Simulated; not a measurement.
# EuS (rocksalt): exchange couplings and spin waves

Aim: map the magnet EuS (rocksalt) on a Heisenberg model by the force theorem, and read spin waves, ordering temperature and anisotropy.

Program: an electronic-structure code. Level of theory: DFT PBEsol+U (U_eff = 6 eV on Eu 4f), scalar-relativistic, plane waves, PAW. These are calculated values, not measurements.

1 further run of the same task is left out (set aside as unsound or not needed).

**What was measured.**

From “Crystal-field mediated electronic transitions of EuS up to 35 GPa”, 2022, pmc:8786971, for a bulk crystal of EuS: ordering temperature 16.2 K.

How close the calculation comes is told below.

## (1) The structure to begin with

Symmetry: Fm-3m, No. 225, cubic system. Conventional cell: a = 5.957 Å, b = 5.957 Å, c = 5.957 Å, α = 90.00°, β = 90.00°, γ = 90.00°. Eu (site symmetry m-3m) is surrounded by 6 S at 2.98 Å. S (site symmetry m-3m) has 6 Eu at 2.98 Å as nearest neighbours.

Coordinates:

```cif
data_structure
_symmetry_space_group_name_H-M 'P 1'
_symmetry_Int_Tables_number 1
_cell_length_a 4.2122
_cell_length_b 4.2122
_cell_length_c 4.2122
_cell_angle_alpha 60.000
_cell_angle_beta 60.000
_cell_angle_gamma 60.000
_cell_volume 52.85
loop_
_atom_site_label
_atom_site_type_symbol
_atom_site_fract_x
_atom_site_fract_y
_atom_site_fract_z
_atom_site_occupancy
Eu1 Eu 0.50000 0.50000 0.50000 1
S1 S 0.00000 0.00000 0.00000 1
```

The cell is the measured one, not relaxed. An earlier run on this cell at PBEsol+U (U_eff = 6 eV on Eu 4f) gave -2.11 GPa at 26.424 Å³/atom (8×8×8 mesh), mesh gap 0.58 eV, moments in the atoms' spheres Eu 6.86; S -0.07 μB.

## (2) Exchange couplings, spin waves and anisotropy by the force theorem

Contents of input.yaml:

```yaml
crystal:
  lattice:
    - [0.0, 2.978501867, 2.978501867]
    - [2.978501867, 0.0, 2.978501867]
    - [2.978501867, 2.978501867, 0.0]
  atoms:
    - { symbol: Eu, position: [0.5, 0.5, 0.5], spin: 7.55 }
    - { symbol: S, position: [0.0, 0.0, 0.0] }
basis:
  ecutwfc: 420
  ecutrho_ratio: 4
kpoints:
  mp_grid: { grid: [8, 8, 8] }
  band_path:
    path:
      - [[0.0, 0.0, 0.0], [0.5, 0.0, 0.5], [0.625, 0.25, 0.625]]
      - [[0.375, 0.375, 0.75], [0.0, 0.0, 0.0], [0.5, 0.5, 0.5], [0.5, 0.25, 0.75], [0.5, 0.0, 0.5]]
    npoints: 6
hamiltonian:
  xc: pbesol
  hubbard: { sites: [{ species: Eu, l: f, u_eff: 6.0 }] }
scf:
  occupations: { method: gaussian, width: 0.05 }
  lower_state_search: "off"
output:
  forces: true
  stress: true
  eigenvalues: true
  populations: true
  hubbard: { sites: [{ species: Eu, l: f }] }
  eigenstates:
    nscf_kmesh: { grid: [8, 8, 8] }
    top_band: c35
    exchange_couplings: { magnetic: [{ site: 0 }] }
    magnetocrystalline_anisotropy: {}
magnetization:
  spin_polarized: true
checkpoint:
  read: start.run
  write: ck
  compress: false
  write_wavefunctions: false
  write_every: 100000
```

start.run is the folder with the converged state of an earlier run on this cell.

The run is started by

```sh
> dft run input.yaml --threads 4 --pin off --max-ram 9216MiB --backend cpu --events-out ev --progress --plain --runs-dir out
```

What it wrote:

```text
Warning: checkpoint.read: spin seed differs: saved 54960c892702…, current 766ade1fec6c…; the loaded state replaces the seed-built initial guess (but the starting_ns of a DFT+U solve that opens without the state's occupation matrices), so the run may converge into the producing seed's basin, or, where the symmetry group that follows from this deck's starting moments and starting_ns does not hold the saved magnetisation, lose that magnetisation at its first build. Where atoms have moved since the state was saved, this difference can also decide whether moments are moved with them. A self-consistent run of this deck without the state starts from its starting moments and, under a DFT+U term, its starting_ns
Warning: RAYON_NUM_THREADS=4 ignored (pool sized by the plan → 4); use --threads N
Eu: projections on atomic orbitals take those of the free atom [Kr 4d10] 4f7 5s2 5p6 5d0 6s2, of charge +0.00 (hamiltonian.pseudopotentials.projection_atoms); the dataset's partial waves leave at most 1.0e-3 of an orbital's norm unspanned inside its sphere
S: projections on atomic orbitals take those of the free atom [Ne] 3s2 3p4, of charge +0.00 (hamiltonian.pseudopotentials.projection_atoms); the dataset's partial waves leave at most 1.6e-7 of an orbital's norm unspanned inside its sphere
Engine: dft, aarch64-unknown-linux-gnu
Pseudopotentials: kind: paw
Pseudopotential: Eu, paw, valence charge 17, recommended cutoff 420 eV (normal), Eu.paw
Pseudopotential: S, paw, valence charge 6, recommended cutoff 420 eV (normal), S.paw
Functional definition: PBEsol
  exchange = pbesol_x
  correlation = pbesol_c
Crystal: 2 atoms, lattice volume = 52.847 Å³
Basis set: ecut = 420 eV, 1037 PW (Γ), exchange–correlation on 60×60×60 points (8 copies of the dense FFT grid, shifted against one another)
Bands: 20, of which v1, the nominal top of the filled ones, is band 12 counted from 1 (11 counted from 0)
Symmetry: 48 space group operations
Space group: Fm-3m (ITA 225), of the structure as read, at distance tolerance 3.8e-5 Å
Magnetic group: BNS 225.116 (UNI 1618), of the structure as read, at distance tolerance 3.8e-5 Å
k-points: 29 of 512
Non-local potential: Eu, projectors of the file, l = 0: 3, l = 1: 2, l = 2: 2, l = 3: 3
Non-local potential: S, projectors of the file, l = 0: 2, l = 1: 2, l = 2: 2
PAW form: soft (Blöchl's): semilocal exchange-correlation on the pseudo side does not see the compensation charge
PAW frozen core: Eu, regenerated for the run's functional, and the local potential with it (the file was generated under x = pbe(κ = 0.804, μ = 0.2195149727645171), c = pbe(β = 0.06672455060314922))
PAW frozen core: S, regenerated for the run's functional, and the local potential with it (the file was generated under x = pbe(κ = 0.804, μ = 0.2195149727645171), c = pbe(β = 0.06672455060314922))
PAW one-centre angular grid: Eu, 590 points (default); XC on 64 Gauss nodes
PAW one-centre angular grid: S, 110 points (default); XC on 64 Gauss nodes
Initial density: read from a saved state, or passed on in memory by an earlier SCF of this step, an earlier step, the calling program or the single point that the run made first
Starting moments: Σ|m| = 7.55 μB on 1 of 2 sites; this step starts from the density that it was given
Initial wavefunctions: pseudopotential atomic-orbital guess
Functional: x = pbesol(κ = 0.804, μ = 0.12345679012345678), c = pbesol(β = 0.046)
iter 1 solved again at ethr=6.81e-9 eV; its pass at ethr=3.10e-3 eV (dr2=1.57e-6 eV) is discarded
SCF iter   1: F=—  HF=-9553.428427 eV  |F-HF|=—  |Δ(HF+E_count)|=         —  Δρ=1.07e-5 (↑1.05e-5 ↓1.07e-5)  dr2=9.16e-9  dr2_m=4.94e-8  M=7.000 μB ∫|m|=7.142 μB  β_m=0.30  ethr=6.81e-9  ⟨swp⟩=4.4  Hψ=10260  notcnv=0
preconditioner: auto → none  [insulator: Δε(μ)=0.576 eV  Ē_g=13.747 eV  σ=0.050 eV  W_gap=1.00  n_scr=14 (ndim 8)  ℏωp=23.4 eV  f_vac=0.000  D(μ)=0.00/eV (n_scr^D=0)  ε∞_Penn≈3.9]
SCF iter   2: F=-9553.428427 eV  HF=-9553.428427 eV  |F-HF|=4.80e-8  |Δ(HF+E_count)|=   4.79e-7  Δρ=8.12e-6 (↑7.83e-6 ↓8.12e-6)  dr2=2.55e-9  dr2_m=2.90e-8  M=7.000 μB ∫|m|=7.142 μB  ethr=3.98e-11  ⟨swp⟩=5.9  Hψ=4383  notcnv=0
SCF 1 converged in 2 iterations: F = -9553.428427 eV  dr2 = 2.55e-9
NSCF: frozen V_eff on 38 k-points
NSCF: frozen V_eff on 29 k-points
Magnetocrystalline anisotropy: 0 of 29 k-points coupled
Magnetocrystalline anisotropy: 29 of 29 k-points coupled
WARN: output.eigenstates.magnetocrystalline_anisotropy: its error can be most of it. The directions' energies differ by 1.81e-6 eV, and taking the induced magnetisation to first order in the spin–orbit coupling leaves an estimated error of 1.02e-4 eV. Compare self-consistent runs with magnetization.spin_orbit
Exchange couplings: 0 of 2 parts done
Exchange couplings: 1 of 2 parts done
Exchange couplings: 0 of 2 parts done
Exchange couplings: 1 of 2 parts done
SCF converged after 2 iterations
Magnetization: 7.0000 μB (15.0000 up, 8.0000 down)
Absolute magnetization: 7.1418 μB (∫|ρ↑−ρ↓|, with the PAW one-centre terms)
Spin contamination: 0.0095 ħ² per cell (⟨S²⟩ above its minimum at these occupations)
Per-site moments (μB) at R_I (Å): [(6.859583305880961, 1.2286320201374998), (-0.06707437432416985, 1.2286320201374998)]
Free energy (F): -9553.428427 eV
Harris-Foulkes:  -9553.428427 eV  (|F-HF|=4.80e-8)
Internal energy: -9553.428427 eV  (E = F + TS)
E sigma→0 (E₀):  -9553.428427 eV
Fermi energy:    9.137848 eV
--- Per-component energies (eV) ---
  E_band       = -21.225342
  E_kinetic    = 457.866748
  E_local      = -2166.892176  (includes V_loc(G=0)·N_el)
  E_nonlocal   = 511.176180
  E_hartree    = 860.720245
  E_xc         = -271.978430
  E_vxc        = -289.679609  (∫ρ·V_xc dr)
  E_hubbard    = 0.137261  (on-site DFT+U / exact-exchange correction)
  E_vhub       = -20.668495  (the Hubbard potential's part of the band-sum identity)
  E_paw        = -6875.463651  (= ΣΔE_a)
  E_vpaw       = -234.468295  (= ΣTr[D̂ρ^β])
  E_aug_tail   = 0.000001  (compensation charges beyond the density's cutoff)
  E_ewald      = -2069.643386
  E_core_change = 0.648780  (= ΣΔE_core)
  E_smearing   = -0.000000  (= −TS)
  E_closure    = 0.000000  (closes the sum)
  Σ components = -9553.428427   (vs F -9553.428427, Δ=0.00e0)
--- Forces (eV/Å), atoms counted from 1 ---
  atom   1  Eu     0.00000000     0.00000000     0.00000000
  atom   2  S     -0.00000000     0.00000000     0.00000000
  max |Σ_I F_I| component: 3.66e-29 eV/Å
--- Stress (GPa, compression-positive) ---
       -2.113697      -0.000000      -0.000000
       -0.000000      -2.113697      -0.000000
        0.000000       0.000000      -2.113697
  P = ⅓ Tr σ = -2.1137 GPa (-21.137 kbar)
--- Band table (eV; the first three rows and the last of 58) ---
  k-point 0 ↑: bands = ["-30.6956", "-9.4899", "-9.4899", "-9.4899", "-3.2192", "6.7793", "6.7793", "6.7793", "7.6172", "7.8260", "7.8260", "7.8260", "8.8500", "8.8500", "8.8500", "11.0211", "11.3765", "11.3765", "11.3765", "12.2702"]
  k-point 1 ↑: bands = ["-30.6935", "-9.5471", "-9.4937", "-9.4937", "-3.0974", "6.4868", "6.7364", "6.7364", "7.6297", "7.8011", "7.8011", "7.8268", "8.4332", "8.5678", "8.5678", "11.3639", "11.6654", "11.6654", "11.9263", "12.8306"]
  k-point 2 ↑: bands = ["-30.6887", "-9.6792", "-9.5031", "-9.5031", "-2.8014", "5.7701", "6.6110", "6.6110", "7.6550", "7.7465", "7.7465", "7.8287", "8.0250", "8.1260", "8.1260", "11.6948", "12.4075", "12.4075", "13.3214", "14.1413"]
  k-point 28 ↓: bands = ["-27.5675", "-7.4031", "-7.4031", "-7.3705", "-2.6020", "6.2819", "6.6929", "6.6929", "12.5669", "12.5669", "14.5798", "15.1957", "16.3893", "18.0798", "18.0798", "18.3221", "18.3501", "18.4182", "18.4452", "18.4452"]
Occupation matrices written to <dir>
--- Löwdin populations: 2 sites ---
  site symbol       q [e]    m [muB]
     0     Eu     16.7089     7.0843
     1      S      6.2598    -0.0914
  spilling = 0.001361 (of n_electrons = 23.000000)
--- Occupation matrices: 1 shell (run DFT+U table (all-electron-ortho-atomic); ε = 6.58e-4) ---
  Eu0 f_4F: site group Oh (m-3m)
  Eu0 f_4F up     Tr n = 6.9675  λ = 0.994 0.994 0.994 0.997 0.997 0.997 0.997  [3× z3 0.33 (T1u 1.00) T1u(1.00) | 4× z(x2-y2) 0.25 (T2u 0.75) T2u(0.75)]
  Eu0 f_4F dn     Tr n = 0.0135  λ = 0.000 0.001 0.001 0.001 0.003 0.003 0.003  [xyz 1.00 (A2u 1.00) A2u(1.00) | 3× z(x2-y2) 0.33 (T2u 1.00) T2u(1.00) | 3× z3 0.33 (T1u 1.00) T1u(1.00)]
  Tr n, λ and their labels are of the run-group-symmetrised matrices; stabiliser: 48 of 96 elements of G0×{1,Θ} (closed), max defect 3.8e-15 at τ = 1.4e-4
```

It took 51 s on 4 threads of Arm Neoverse V1, shared host; peak memory 1.9 GiB.

In short: volume 26.424 Å³/atom, pressure -2.11 GPa, mesh gap 0.58 eV, moments in the atoms' spheres Eu 6.86; S -0.07 μB.

The couplings, shell by shell. The energy is minus the sum of J e_i·e_j over ordered pairs of unit vectors, so each pair counts twice and positive J favours parallel moments:

| atom | partner | distance (Å) | neighbours | J (meV) |
| --- | --- | --- | --- | --- |
| Eu1 | Eu1 | 4.21 | 12 | 0.534 |
| Eu1 | Eu1 | 5.96 | 6 | -0.119 |
| Eu1 | Eu1 | 7.30 | 24 | 0.002 |
| Eu1 | Eu1 | 8.42 | 12 | 0.007 |
| Eu1 | Eu1 | 9.42 | 24 | 0.001 |
| Eu1 | Eu1 | 10.32 | 8 | 0.000 |
| Eu1 | Eu1 | 11.14 | 48 | 0.000 |
| Eu1 | Eu1 | 11.91 | 6 | -0.004 |
| Eu1 | Eu1 | 12.64 | 36 | 0.000 |
| Eu1 | Eu1 | 13.32 | 24 | 0.000 |
| Eu1 | Eu1 | 13.97 | 24 | 0.000 |
| Eu1 | Eu1 | 14.59 | 24 | 0.000 |
| Eu1 | Eu1 | 15.19 | 72 | 0.000 |
| Eu1 | Eu1 | 16.31 | 48 | 0.000 |

Spin-wave energies at the named points (meV):

```csv
point,modes
Γ,0.00
X,4.94
U,4.57
K,4.57
Γ,0.00
L,2.89
W,4.71
X,4.94
```

Anisotropy by the force theorem, counted from the first direction:

| direction | energy (meV/cell) | spread over meshes (meV/cell) |
| --- | --- | --- |
| (0.00, 0.00, 1.00) | 0.0000 | 0.000 |
| (0.71, 0.71, 0.00) | -0.0014 | 0.054 |
| (0.58, 0.58, 0.58) | -0.0018 | 0.037 |

## (3) Results

```
                                      quantity                                value
                               strongest shell  Eu–Eu at 4.21 Å, J = 0.534 meV × 12
                 highest spin wave on the path                              4.9 meV
               mean-field ordering temperature       45 K at q = (0.00, 0.00, 0.00)
ordering temperature, random-phase (Tyablikov)                                 32 K
                     spin stiffness xx, yy, zz                 8.9, 8.9, 8.9 meV Å²
                                    anisotropy                         not resolved
```

**Reading.** The shell that weighs most is Eu–Eu at 4.21 Å and favours parallel moments. No spin-wave energy is negative on the path. For classical moments, mean-field theory puts the ordering at 45 K and the random-phase form, which counts the spin waves, at 32 K. Measured ordering temperature of EuS: 16.2 K (quoted in “Crystal-field mediated electronic transitions of EuS up to 35 GPa”, 2022, pmc:8786971). This calculation gives 32 K (+98.8 %). So large a miss can be the level of theory's own, or it may mean another phase, state or a wrong row. The couplings are for classical moments, without spin–orbit coupling. By the program's own test the highest bands of the sum still move the couplings by 21 % and the mean-field temperature by 8 %, so they aren't converged in bands. The couplings belong to the order typed, which need not be the compound's real one. The anisotropy, 0.0018 meV per cell, is smaller than its spread over meshes, so no easy axis is named. Open d and f shells can converge to several self-consistent states; these numbers belong to the ones reached here. Spin–orbit coupling enters the anisotropy alone, not the self-consistent state or the couplings.
